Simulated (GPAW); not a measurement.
EuO:

```
Eu O
1.0
     0.00000    2.57195    2.57195
     2.57195    0.00000    2.57195
     2.57195    2.57195    0.00000
Eu O
1 1
Direct
  0.00000 0.00000 0.00000
  0.50000 0.50000 0.50000
```

```yaml
Program: GPAW 26.7.0
Task: single point
Functional: PBE
Potentials_or_basis: GPAW PAW data sets (gpaw-data 1.2.1)
Cutoff: 800 eV
Basis: pw
k_mesh: 9 × 9 × 9
Occupations: fermi-dirac, width 0.05 eV
Spin: collinear spin, ferromagnetic start
Starting_moments: "[7.0, 0.0] μB"
```

On this cell: pressure -3.8 GPa; largest force zero by symmetry; net moment 6.98 μB per cell; site moments Eu +6.59; O -0.07 μB; band gap on the k mesh none (metal or under the smearing width).

The same run follows on a disturbed copy (atoms moved at random, drawn with an rms of 0.05 Å):

```xyz
2
Lattice="0.0000 2.5720 2.5720 2.5720 0.0000 2.5720 2.5720 2.5720 0.0000" Properties=species:S:1:pos:R:3 pbc="T T T"
Eu    0.0314    0.0132    0.0261
O     2.5804    2.5645    2.4984
```

What changes?

The energy (extrapolated to zero smearing) moves by +5.3 meV/atom; pressure -3.4 GPa; largest force 0.215 eV/Å; net moment 6.98 μB per cell; site moments Eu +6.59; O -0.07 μB; band gap on the k mesh none (metal or under the smearing width).

Forces on the atoms (eV/Å):
```
Eu  -0.045 -0.040 -0.206
O    0.045  0.040  0.206
```

Stress tensor (GPa, compression positive):
```
-3.71  0.00  0.01
 0.00 -3.72  0.00
 0.01  0.00 -2.89
```

Caveats: one-centre terms of the f shell are cut off; spin-orbit coupling is left out, which moves the levels of the heavy elements; a cell with one magnetic atom can't hold antiferromagnetic order, which such compounds often take; without U or exact exchange the f levels are misplaced, which can close gaps and shift moments and volumes.

Of two timed runs behind this (PBE single point; inputs of 2 atoms), the shorter took 78 s of wall time and the longer 12 min, on one thread of Arm Neoverse V2. The hosts were shared with other jobs, which can slow a run.
